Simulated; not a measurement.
The cell is a 3-atom cell of YHSe (P-6m2) from a materials database; cell and atoms were relaxed with r2SCAN. The symmetry is P-6m2 (No. 187, hexagonal); conventional cell a = 3.839 Å, c = 3.919 Å, 16.67 Å³ an atom. Y has 3 H at 2.22 Å and 6 Se at 2.96 Å; H has 3 Y at 2.22 Å and 6 Se at 2.96 Å; Se has 6 Y at 2.96 Å and 6 H at 2.96 Å.

```cif
data_structure
_symmetry_space_group_name_H-M 'P-6m2'
_symmetry_Int_Tables_number 187
_cell_length_a 3.8389
_cell_length_b 3.8389
_cell_length_c 3.9188
_cell_angle_alpha 90.000
_cell_angle_beta 90.000
_cell_angle_gamma 120.000
_cell_volume 50.01
loop_
_atom_site_label
_atom_site_type_symbol
_atom_site_symmetry_multiplicity
_atom_site_Wyckoff_symbol
_atom_site_fract_x
_atom_site_fract_y
_atom_site_fract_z
_atom_site_occupancy
Y1 Y 1 a 0.00000 0.00000 0.00000 1
H1 H 1 c 0.33333 0.66667 0.00000 1
Se1 Se 1 f 0.66667 0.33333 0.50000 1
```

The questions ask for values computed with a plane-wave code on this geometry. The values are computed, non-magnetic, and not measurements.

Problem. What gap does LDA give, and where are the band edges?

Solution. With LDA the valence top lies at A and the conduction bottom at Γ, 1.38 eV higher; the smallest vertical gap, at A, is 1.75 eV.

Problem. What does r2SCANh give for the gap (6×6×4 mesh)?

Solution. With r2SCANh the valence top lies at A and the conduction bottom at Γ, 2.55 eV higher; the smallest vertical gap, at A, is 2.87 eV. The gap differs by +1.17 eV from LDA's.

Problem. Estimate the gap with PBE0 on 6×6×4.

Solution. With PBE0 the valence top lies at A and the conduction bottom at Γ, 2.94 eV higher; the smallest vertical gap, at A, is 3.38 eV. The gap differs by +1.56 eV from LDA's.

Problem. Order these levels by the gap that they give, smallest first.
A. LDA
B. HSE06
C. DDH-PBE0
D. r2SCANh
E. r2SCAN
F. PBE
G. PBE0
H. Hartree-Fock

Solution. A (1.38 eV), F (1.56 eV), E (2.07 eV), C (2.17 eV), B (2.31 eV), D (2.55 eV), G (2.94 eV), H (8.33 eV).

Problem. Roughly how does the cost of the HSE06+SOC run (6×6×4) compare with r2SCAN's (12×12×6)?

Solution. About 25 times as much (15 core-minutes against 40 core-seconds, on 2 threads of Arm Neoverse N1, on a shared host).

Only the levels marked +SOC include spin-orbit coupling.

The meshes of the hybrids are coarse, so their gaps aren't converged to the digits shown.
